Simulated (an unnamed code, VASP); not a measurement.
# Cross-check of Sn24ClO47 (Cl_O) between VASP and the unnamed code

Aim: how closely do two programs agree when they are given the same cell, functional and k mesh? Of the first pair: The structure shown is the start of the unnamed-code relaxation below; VASP solves that cell, so the two are compared at the walk's first step.

Main program and level: unnamed code; plane waves, with VASP 6.6.1 beside it; r2SCAN.

### Step 1. The starting structure

The cell holds 72 atoms: 24 Sn, 47 O and 1 Cl. Cell: a = 9.516 Å, b = 9.516 Å, c = 9.602 Å, α = 90.0°, β = 90.0°, γ = 90.0°. It derives from SnO2 (SnO2 (P4_2/mnm)). Nearest the centre at fractional (0.403, 0.597, 0.500): Cl72 at 0.05 Å, Sn9 at 2.04 Å, Sn22 at 2.04 Å, Sn24 at 2.05 Å, O52 at 2.60 Å, O70 at 2.87 Å, O47 at 2.87 Å, O42 at 2.87 Å.

As a file:

```xyz
72
Lattice="9.5155 0.0000 0.0000 0.0000 9.5155 0.0000 0.0000 0.0000 9.6020" Properties=species:S:1:pos:R:3 pbc="T T T"
Sn    2.4251    2.3674    1.5852
Sn    0.0178    0.0366    9.5730
Sn    2.4252    2.3975    4.8036
Sn    9.4726    0.0177    3.1822
Sn    2.3721    2.4180    7.9713
Sn    0.0169    0.0326    6.4353
Sn    2.3975    7.1245    1.5556
Sn    9.4703    4.7465    9.5839
Sn    2.3635    7.0891    4.8004
Sn    0.0011    4.7116    3.1815
Sn    2.3822    7.1260    8.0504
Sn    9.5005    4.8047    6.3929
Sn    7.1600    2.3371    1.6147
Sn    4.7657    9.4863    9.5622
Sn    7.1436    2.3417    4.7683
Sn    4.7379    0.0215    3.1601
Sn    7.1866    2.3773    8.0024
Sn    4.7585    9.4804    6.3657
Sn    7.1522    7.1286    1.6472
Sn    4.7169    4.7291    9.5998
Sn    7.1593    7.1344    4.8455
Sn    4.7596    4.8071    3.2088
Sn    7.1449    7.1441    8.0504
Sn    4.7351    4.7206    6.3767
O     0.8912    3.8022    1.5795
O     3.8244    0.9092    1.5534
O     1.4649    1.4942    9.5717
O     3.3354    3.2969    9.5651
O     0.9082    3.8326    4.8486
O     3.8595    0.8873    4.8251
O     1.4961    1.4405    3.2258
O     3.3357    3.3386    3.1937
O     0.9631    3.8315    8.0318
O     3.8300    0.9104    8.0498
O     1.4296    1.4647    6.3596
O     3.3035    3.3520    6.3981
O     0.9687    8.5897    1.6210
O     3.8278    5.6347    1.6180
O     1.5033    6.2239    0.0107
O     3.3070    8.0864    0.0421
O     0.8982    8.6024    4.8431
O     1.4834    6.1943    3.2377
O     3.2742    8.0344    3.2333
O     0.9334    8.5438    7.9948
O     3.8333    5.7259    7.9796
O     1.4795    6.1698    6.3957
O     3.2971    8.0140    6.3822
O     5.7040    3.8370    1.6447
O     8.5917    0.9495    1.5578
O     6.2332    1.4142    9.5823
O     8.0460    3.3398    0.0299
O     5.6397    3.8087    4.7898
O     8.5658    0.9149    4.8426
O     6.2224    1.4201    3.1666
O     8.0196    3.3138    3.1734
O     5.6705    3.7879    7.9869
O     8.6260    0.8864    8.0021
O     6.2298    1.4290    6.3623
O     8.1045    3.3078    6.3795
O     5.6921    8.5438    1.5946
O     8.5563    5.7136    1.5881
O     6.1685    6.2048    9.5817
O     8.0937    8.0591    9.5652
O     5.6469    8.6159    4.7732
O     8.5658    5.6927    4.7602
O     6.1709    6.1870    3.1984
O     8.0536    8.0838    3.2441
O     5.6574    8.6362    7.9986
O     8.5657    5.6387    7.9992
O     6.1714    6.2062    6.3751
O     8.0834    8.0716    6.4439
Cl    3.8152    5.6349    4.8000
```

### Step 2. The unnamed code: relaxation, r2SCAN

The unnamed code runs on its PAW soft_1 files.

The two programs are compared at the cell with which this relaxation starts, whose forces are those of its first step.

Contents of input.yaml:

```yaml
crystal:
  lattice:
    - [4.75775154, 0.0, 0.0]
    - [0.0, 4.75775154, 0.0]
    - [0.0, 0.0, 3.20068146]
  atoms:
    - { symbol: Sn, position: [0.5, 0.5, 0.5] }
    - { symbol: Sn, position: [0.0, 0.0, 0.0] }
    - { symbol: O, position: [0.19405723, 0.80594277, 0.5] }
    - { symbol: O, position: [0.80594277, 0.19405723, 0.5] }
    - { symbol: O, position: [0.30594277, 0.30594277, 0.0] }
    - { symbol: O, position: [0.69405723, 0.69405723, 0.0] }
  supercell: [2, 2, 3]
  defects: [{ substitution: { at: 27, symbol: Cl } }]
basis:
  ecutwfc: 500
  xc_grid: 2
hamiltonian:
  xc: r2scan
  pseudopotentials: { kind: paw, paw: { folder: soft_1 } }
kpoints:
  mp_grid: { grid: [1, 1, 1], shift: [0.25, 0.25, 0.25] }
magnetization:
  spin_polarized: true
  initial_magnetization: 1
  spin_locking: { lock_magnetization: hard }
scf:
  occupations: { method: fixed }
  max_iter: 100
output:
  forces: true
  charged_corrections: { epsilon: [4.6, 4.6, 4.91], static_epsilon: [13.48, 13.48, 10.42] }
relax:
  f_tol: 0.02
  max_steps: 80
  random_displacement: { amplitude: 0.05, seed: 1008 }
checkpoint:
  write: "../q0_M1.relax.run"
  compress: false
  write_wavefunctions: true
  write_every: 100000
```

Launch:

```
$ dft run input.yaml --threads 4 --pin off --max-ram 15073MiB --backend cpu --events-out ev --progress --plain --runs-dir out
```

Numbers of over 12 decimals in the logs are rounded to 6 here.

Log:

```text
Warning: This run holds its total moment fixed (magnetization.spin_locking.lock_magnetization: hard) and mixes its density by anderson or broyden (scf.mixing.algorithm, typed or taken by auto). Slabs with a fixed moment have converged under broyden above another state at the same moment, at the default mixing steps and at smaller ones, and under scf.lower_state_search: standard, light or off a state that such a mixer [...]
Engine: dft, x86_64-unknown-linux-gnu
Pseudopotentials: kind: paw
Pseudopotential: Sn, paw, valence charge 14, recommended cutoff 500 eV (meta_gga), soft_1/Sn.paw
Pseudopotential: O, paw, valence charge 6, recommended cutoff 500 eV (meta_gga), soft_1/O.paw
Pseudopotential: Cl, paw, valence charge 7, recommended cutoff 500 eV (meta_gga), soft_1/Cl.paw
Functional definition: r2SCAN
  parameter k0 = 0.174
  parameter k1 = 0.065
  parameter a1 = 4.9479
  exchange = r2scan_x(k0 = k0, k1 = k1, a1 = a1)
  correlation = r2scan_c
Crystal: 72 atoms, lattice volume = 869.415 Å³
Basis set: ecut = 500 eV, 22119 PW (Γ), exchange–correlation on 144×144×144 points (8 copies of the dense FFT grid, shifted against one another)
Bands: 385, of which v1, the nominal top of the filled ones, is band 313 counted from 1 (312 counted from 0)
Symmetry: 1 space group operations
k-points: 1
Non-local potential: Sn, projectors of the file, l = 0: 2, l = 1: 2, l = 2: 2, l = 3: 1
Non-local potential: O, projectors of the file, l = 0: 2, l = 1: 2, l = 2: 1
Non-local potential: Cl, projectors of the file, l = 0: 2, l = 1: 2, l = 2: 1
PAW form: soft (Blöchl's): semilocal exchange-correlation on the pseudo side does not see the compensation charge
PAW frozen core: Sn, regenerated for the run's functional (the file was generated under x = pbe(κ = 0.804, μ = 0.219515), c = pbe(β = 0.066725))
PAW frozen core: O, regenerated for the run's functional (the file was generated under x = pbe(κ = 0.804, μ = 0.219515), c = pbe(β = 0.066725))
PAW frozen core: Cl, regenerated for the run's functional (the file was generated under x = pbe(κ = 0.804, μ = 0.219515), c = pbe(β = 0.066725))
PAW one-centre angular grid: Sn, 590 points (default); XC on 160 Gauss nodes
PAW one-centre angular grid: O, 302 points (default); XC on 160 Gauss nodes
PAW one-centre angular grid: Cl, 302 points (default); XC on 160 Gauss nodes
Initial density: superposition of atomic densities (chi_scale 0.1, normalization cell, long waves kept (reshape's long-wave potential 0.15 eV rms))
Starting moments: Σ|m| = 1 μB on 72 of 72 sites
Initial wavefunctions: pseudopotential atomic-orbital guess
Functional: x = r2scan, c = r2scan; τ floored in thin density (d = 2e-4 eV/Å³)
SCF iter   1: F=—  HF=-172740.387012 eV  |F-HF|=—  |Δ(HF+E_count)|=         —  Δρ=4.19e-2 (↑4.09e-2 ↓4.19e-2)  dr2=4.86e1  dr2_τ=1.55e0  dr2_m=4.90e-3  M=1.000 μB ∫|m|=1.014 μB  β_m=1.20  ethr=3.10e-3  ⟨swp⟩=4.0  Hψ=2473  notcnv=0  defer=138
preconditioner: auto → Resta (q_TF=auto, 2.582 Å⁻¹)  ε∞=3.2  [insulator: Δε(μ)=1.498 eV  Ē_g=21.144 eV  n_scr=250 (ndim 8)  ℏωp=31.5 eV  f_vac=0.000  ε∞_Penn≈3.2]
spin=Collinear: Resta preconditioning applied to the charge; magnetization (m = ρ↑ − ρ↓) channel mixes plain (no charge-response kernel on spin).
SCF iter   2: F=—  HF=-172736.485958 eV  |F-HF|=—  |Δ(HF+E_count)|=    3.90e0  Δρ=2.68e-2 (↑2.68e-2 ↓2.67e-2)  dr2=1.82e1  dr2_τ=1.29e-1  dr2_m=6.51e-5  M=1.000 μB ∫|m|=1.060 μB  β_m=1.20  ethr=3.10e-3  ⟨swp⟩=3.0  Hψ=1343  notcnv=0  defer=138  κ⁻¹=1.0e0(r=1)
SCF iter   3: F=—  HF=-172736.705564 eV  |F-HF|=—  |Δ(HF+E_count)|=   2.20e-1  Δρ=1.36e-2 (↑1.35e-2 ↓1.36e-2)  dr2=3.28e0  dr2_τ=4.51e-2  dr2_m=1.57e-4  M=1.000 μB ∫|m|=1.090 μB  β_m=1.20  ethr=2.90e-3  ⟨swp⟩=3.0  Hψ=897  notcnv=0  defer=139  κ⁻¹=8.3e-2(r=2)
SCF iter   4: F=—  HF=-172737.017093 eV  |F-HF|=—  |Δ(HF+E_count)|=   3.12e-1  Δρ=6.70e-3 (↑6.70e-3 ↓6.52e-3)  dr2=6.33e-1  dr2_τ=1.68e-2  dr2_m=2.20e-4  M=1.000 μB ∫|m|=1.085 μB  β_m=1.20  ethr=5.24e-4  ⟨swp⟩=4.0  Hψ=1476  notcnv=0  defer=140  κ⁻¹=1.3e-2(r=3)
SCF iter   5: F=—  HF=-172737.115727 eV  |F-HF|=—  |Δ(HF+E_count)|=   9.86e-2  Δρ=1.28e-3 (↑1.28e-3 ↓1.17e-3)  dr2=3.04e-2  dr2_τ=6.09e-4  dr2_m=1.35e-4  M=1.000 μB ∫|m|=1.072 μB  β_m=1.20  ethr=1.01e-4  ⟨swp⟩=2.0  Hψ=925  notcnv=0  defer=141  κ⁻¹=3.1e-4(r=4)
[...]
--- Relaxed structure (6 steps of the walk, 6 accepted, 0 SCFs on fresh bases) ---
  F+E_penalty+E_count = -172743.81096006 eV   max|allowed force component| = 1.976e-2 eV/Å
  atoms:
    - { symbol: Sn, position: [0.250407, 0.248727, 0.165962] }
    - { symbol: Sn, position: [0.00496614, -0.00548837, -0.000242114] }
    - { symbol: O, position: [0.100394, 0.404467, 0.168142] }
    - { symbol: O, position: [0.403457, 0.096375, 0.165027] }
    - { symbol: O, position: [0.152989, 0.151863, -0.000324052] }
    - { symbol: O, position: [0.345878, 0.348677, -0.000109684] }
    - { symbol: Sn, position: [0.250481, 0.249572, 0.499780] }
    - { symbol: Sn, position: [-0.00706166, 0.006553, 0.329115] }
    - { symbol: O, position: [0.099684, 0.404410, 0.499753] }
    - { symbol: O, position: [0.402730, 0.096780, 0.499783] }
    - { symbol: O, position: [0.150956, 0.154574, 0.332752] }
    - { symbol: O, position: [0.353880, 0.342846, 0.332074] }
    - { symbol: Sn, position: [0.250387, 0.248693, 0.833603] }
    - { symbol: Sn, position: [-0.00705903, 0.00652903, 0.670417] }
    - { symbol: O, position: [0.100417, 0.404484, 0.831380] }
    - { symbol: O, position: [0.403389, 0.096291, 0.834549] }
    - { symbol: O, position: [0.150946, 0.154574, 0.666536] }
    - { symbol: O, position: [0.353975, 0.342698, 0.667801] }
    - { symbol: Sn, position: [0.250693, 0.748813, 0.168006] }
    - { symbol: Sn, position: [0.00244062, 0.498946, -0.000250838] }
    - { symbol: O, position: [0.096845, 0.902315, 0.168749] }
    - { symbol: O, position: [0.405514, 0.594221, 0.171884] }
    - { symbol: O, position: [0.156327, 0.651150, -0.000392516] }
    - { symbol: O, position: [0.348092, 0.843434, -9.267430485455347e-5] }
    - { symbol: Sn, position: [0.222381, 0.776529, 0.499759] }
    - { symbol: Sn, position: [-0.000545904, 0.500008, 0.332740] }
    - { symbol: O, position: [0.080461, 0.918496, 0.499761] }
    - { symbol: Cl, position: [0.399170, 0.604552, 0.499827] }
    - { symbol: O, position: [0.146146, 0.659711, 0.334800] }
    - { symbol: O, position: [0.338969, 0.853929, 0.335077] }
    - { symbol: Sn, position: [0.250728, 0.748806, 0.831503] }
    - { symbol: Sn, position: [-0.000555115, 0.500019, 0.666767] }
    - { symbol: O, position: [0.096874, 0.902303, 0.830778] }
    - { symbol: O, position: [0.405553, 0.594208, 0.827649] }
    - { symbol: O, position: [0.146116, 0.659755, 0.664429] }
    - { symbol: O, position: [0.339027, 0.853900, 0.664710] }
    - { symbol: Sn, position: [0.754090, 0.245306, 0.163326] }
    - { symbol: Sn, position: [0.500522, -0.0029386, -0.000221564] }
    - { symbol: O, position: [0.603112, 0.395977, 0.151138] }
[...]
- { symbol: Sn, position: [0.751105, 0.248242, 0.499775] }
    - { symbol: Sn, position: [0.499313, -4.383423988809894e-5, 0.332795] }
[...]
- { symbol: Sn, position: [0.754134, 0.245312, 0.836210] }
    - { symbol: Sn, position: [0.499322, -4.1352368469819706e-5, 0.666767] }
[...]
- { symbol: Sn, position: [0.750853, 0.749106, 0.165914] }
    - { symbol: Sn, position: [0.493852, 0.505680, -0.000221084] }
[...]
- { symbol: Sn, position: [0.749968, 0.748922, 0.499756] }
    - { symbol: Sn, position: [0.519827, 0.479595, 0.318444] }
    - { symbol: O, position: [0.594837, 0.899521, 0.499774] }
    - { symbol: O, position: [0.903113, 0.597019, 0.499740] }
    - { symbol: O, position: [0.657565, 0.644942, 0.331510] }
    - { symbol: O, position: [0.844733, 0.848722, 0.332992] }
    - { symbol: Sn, position: [0.750795, 0.749071, 0.833568] }
    - { symbol: Sn, position: [0.519828, 0.479465, 0.681120] }
    - { symbol: O, position: [0.594729, 0.898852, 0.831357] }
    - { symbol: O, position: [0.903445, 0.596245, 0.834540] }
    - { symbol: O, position: [0.657422, 0.644991, 0.667664] }
    - { symbol: O, position: [0.844742, 0.848707, 0.666776] }
```

Elapsed: 7.9 min, on 4 threads of Intel Xeon Platinum 8259CL at 2.50GHz (Skylake/Cascade Lake), shared host; peak memory 5 GiB.

In the SCF lines HF is the Harris–Foulkes energy and dr2 the Hartree energy of the density residual, in eV; the loop may stop once dr2 is under the threshold and the program's other checks hold. Hψ counts applications of the Hamiltonian.

### Step 3. VASP: single point, r2SCAN, start cell, pair 1

The same cell, functional and mesh now go to VASP, with its own data sets.

Lines of VASP's logs that name or quote its potential files are left out.

Contents of INCAR:

```
SYSTEM = Sn24ClO47
PREC = Accurate
ENCUT = 580
EDIFF = 1E-06
NELM = 200
ISMEAR = 0
SIGMA = 0.01
LREAL = Auto
ALGO = Normal
METAGGA = R2SCAN
LASPH = .TRUE.
NBANDS = 368
ISPIN = 2
MAGMOM = 0.01 0.01 0.01 0.01 0.01 0.01 0.01 0.01 0.01 0.01 0.01 0.01 0.01 0.01 0.01 0.01 0.01 0.01 0.01 0.01 0.01 0.01 0.01 0.01 0.01 0.01 0.01 0.01 0.01 0.01 0.01 0.01 0.01 0.01 0.01 0.01 0.01 0.01 0.01 0.01 0.01 0.01 0.01 0.01 0.01 0.01 0.01 0.01 0.01 0.01 0.01 0.01 0.01 0.01 0.01 0.01 0.01 0.01 0.01 0.01 0.01 0.01 0.01 0.01 0.01 0.01 0.01 0.01 0.01 0.01 0.01 0.01
LORBIT = 11
LWAVE = .FALSE.
LCHARG = .FALSE.
ISIF = 2
ISYM = 0
NUPDOWN = 1
GGA_COMPAT = .FALSE.
LMIXTAU = .TRUE.
NCORE = 2
```

Contents of POSCAR:

```
Sn24ClO47
1.0
    9.5155030731      0.0000000000      0.0000000000
    0.0000000000      9.5155030731      0.0000000000
    0.0000000000      0.0000000000      9.6020443945
Sn O Cl
24 47 1
Direct
    0.2548615645      0.2487942027      0.1650929672
    0.0018729435      0.0038440427      0.9969735612
    0.2548678700      0.2519592481      0.5002730463
    0.9954886253      0.0018628547      0.3314045290
    0.2492851909      0.2541134170      0.8301716460
    0.0017735268      0.0034236761      0.6702043581
    0.2519590380      0.7487227890      0.1620036251
    0.9952462839      0.4988198694      0.9981145682
    0.2483801415      0.7450018087      0.4999342643
    0.0001148652      0.4951472312      0.3313394387
    0.2503476676      0.7488793756      0.8384090585
    0.9984237302      0.5049332613      0.6657866531
    0.7524581669      0.2456077185      0.1681617928
    0.5008312186      0.9969355272      0.9958509877
    0.7507365554      0.2460912452      0.4965973707
    0.4979173422      0.0022631489      0.3291113715
    0.7552516083      0.2498390239      0.8334043951
    0.5000738230      0.9963146457      0.6629556934
    0.7516355094      0.7491591296      0.1715446141
    0.4957020101      0.4969863352      0.9997664039
    0.7523832366      0.7497672950      0.5046351382
    0.5001958345      0.5051809624      0.3341801879
    0.7508722287      0.7507859485      0.8384088502
    0.4976209837      0.4960981005      0.6640965963
    0.0936628356      0.3995802398      0.1644994477
    0.4019160070      0.0955528040      0.1617797144
    0.1539445670      0.1570324752      0.9968395272
    0.3505258707      0.3464744822      0.9961526943
    0.0954394101      0.4027776535      0.5049596524
    0.4055999951      0.0932498254      0.5025112155
    0.1572259489      0.1513849545      0.3359538727
    0.3505525640      0.3508574349      0.3326100015
    0.1012113593      0.4026636291      0.8364704088
    0.4024990555      0.0956750256      0.8383430308
    0.1502391402      0.1539299592      0.6623213494
    0.3471664057      0.3522701821      0.6663272671
    0.1018075442      0.9027065552      0.1688156119
    0.4022709016      0.5921611245      0.1685014080
    0.1579843954      0.6540793432      0.0011093471
    0.3475375894      0.8498123471      0.0043875031
    0.0943970059      0.9040418498      0.5043805049
    0.1558902339      0.6509725185      0.3371836108
    0.3440922645      0.8443433771      0.3367343315
    0.0980948661      0.8978773833      0.8326155006
    0.4028443867      0.6017413852      0.8310338582
    0.1554797459      0.6483925182      0.6660781535
    0.3464968667      0.8422053924      0.6646688703
    0.5994447121      0.4032400568      0.1712831073
    0.9029112737      0.0997868418      0.1622349300
    0.6550559600      0.1486171555      0.9979437712
    0.8455627557      0.3509806023      0.0031092337
    0.5926835351      0.4002615490      0.4988328322
    0.9001960206      0.0961451006      0.5043340565
    0.6539250686      0.1492427662      0.3297881024
    0.8427939057      0.3482480090      0.3304972222
    0.5959273994      0.3980752222      0.8317900514
    0.9065177042      0.0931514596      0.8333782548
    0.6546948650      0.1501733528      0.6626034768
    0.8517153468      0.3476264969      0.6643877843
    0.5981939112      0.8978833735      0.1660679679
    0.8991962836      0.6004517004      0.1653968608
    0.6482568449      0.6520702008      0.9978810762
    0.8505769940      0.8469480739      0.9961601927
    0.5934426122      0.9054604821      0.4971013259
    0.9001981224      0.5982537083      0.4957469268
    0.6485106413      0.6502044035      0.3330982308
    0.8463707003      0.8495444684      0.3378581547
    0.5945466001      0.9075916358      0.8330147905
    0.9001791008      0.5925851693      0.8330722783
    0.6485644482      0.6522201666      0.6639301734
    0.8494966517      0.8482556243      0.6711000007
    0.4009461161      0.5921813021      0.4998889614
```

Contents of KPOINTS:

```
Points of the shifted mesh
1
Reciprocal
 0.2500000000  0.2500000000  0.2500000000 1
```

Potentials, in the order of the species: Sn_d, O and Cl (PBE family, release 64).

Launch:

```
$ mpirun -np 8 vasp_std
```

Log:

```text
[banner, memory and clock lines left out]
running    8 mpi-ranks, on    1 nodes
[...]
|                                                                             |
|               ----> ADVICE to this user running VASP <----                  |
|                                                                             |
|     You enforced a specific xc type in the INCAR file but a different       |
|     [... a line on the potential file left out ...]
|     I HOPE YOU KNOW WHAT YOU ARE DOING!                                     |
|                                                                             |

 LDA part: xc-table for (None), standard interpolation
 POSCAR, INCAR and KPOINTS ok, starting setup
[...]
entering main loop
       N       E                     dE             d eps       ncg     rms          rms(c)
DAV:   1     0.143659856679E+05    0.14366E+05   -0.25226E+05  1472   0.294E+03
DAV:   2     0.265102056019E+04   -0.11715E+05   -0.11212E+05  1472   0.935E+02
DAV:   3    -0.741488485530E+03   -0.33925E+04   -0.32011E+04  1536   0.375E+02
DAV:   4    -0.120655932977E+04   -0.46507E+03   -0.45446E+03  1704   0.145E+02
[...]
DAV:  24    -0.100445045285E+04   -0.19346E-04   -0.74055E-06  1312   0.823E-03    0.646E-03
DAV:  25    -0.100445045412E+04   -0.12675E-05   -0.98824E-07   872   0.373E-03    0.528E-03
DAV:  26    -0.100445045399E+04    0.12925E-06   -0.37263E-07   784   0.201E-03
   1 F= -.10044505E+04 E0= -.10044505E+04  d E =-.142258E-36  mag=     1.0000
```

Parts of OUTCAR (step 3):

```text
  FREE ENERGIE OF THE ION-ELECTRON SYSTEM (eV)
  ---------------------------------------------------
  free  energy   TOTEN  =     -1004.4504539899 eV

  energy  without entropy=    -1004.4504539899  energy(sigma->0) =    -1004.45045399

 magnetization (x)
# of ion       s       p       d       tot
------------------------------------------
    1        0.025   0.001   0.000   0.026
    2        0.017   0.002  -0.000   0.019
    3        0.024   0.001   0.000   0.024
    4        0.020   0.002  -0.000   0.022
    5        0.019   0.000   0.000   0.020
    6        0.016   0.002  -0.000   0.018
    7        0.020   0.001   0.000   0.021
    8        0.020   0.002  -0.000   0.022
    9        0.020   0.001   0.000   0.021
   10        0.022   0.002  -0.000   0.024
   11        0.020   0.001   0.000   0.020
   12        0.018   0.002  -0.000   0.020
   13        0.018   0.000   0.000   0.018
[...]
--------------------------------------------------
tot          0.667   0.216   0.000   0.883
```

The run ends at a pressure of 7.64 GPa, with forces up to 13 eV/Å.

### Step 4. Side by side

Known differences besides the potentials themselves: VASP starts from the moments at which the unnamed code ended; VASP keeps PBE cores, the unnamed code makes them for the functional; fixed occupations in the unnamed code, narrow Gaussian smearing in VASP; the cutoff is 500 eV in the unnamed code and 580 eV in VASP (PREC = Accurate, projectors in real space). Total energies have different zeros and are not compared.

Forces on 8 of the 72 atoms, those with the largest forces and the largest differences (eV/Å; atoms numbered as in POSCAR):

```tsv
atom	unnamed code x, y, z	VASP x, y, z
Sn7	-0.224, 0.432, 1.757	-0.229, 0.435, 1.812
Sn9	-8.445, 9.331, 0.370	-8.423, 9.328, 0.395
Sn13	-1.248, 0.874, -1.132	-1.293, 0.910, -1.183
Sn22	5.824, -6.113, -9.862	5.772, -6.112, -9.774
Sn24	6.433, -4.394, 9.928	6.434, -4.337, 9.909
O39	-1.082, -1.096, -0.070	-1.156, -1.174, -0.070
O68	0.876, -1.173, -0.586	0.929, -1.232, -0.615
Cl72	-3.067, 2.672, 0.570	-3.038, 2.643, 0.559
```

The forces differ by 27 meV/Å r.m.s., which is 1.7 % of the r.m.s. force of 1.626 eV/Å (both taken over all components). Moments aren't recorded for both runs of this pair, so they may hold unlike magnetic states.

(Part 1 of 2 ends here.)

[Lines on the potential files, build, host, timing and source positions are cut from VASP's logs without a mark.]

[Logs are printed without paths, hosts, clocks, repeated set-up lines and the standing remarks that a program may print on its own settings, such as how far it seeks lower states.]

[Hosts, paths, dates, database ids (printed as entryN), source tags and the programs' standing remarks are cut or masked in the printed files.]

[VASP runs that did not converge can be left out without a line of their own.]
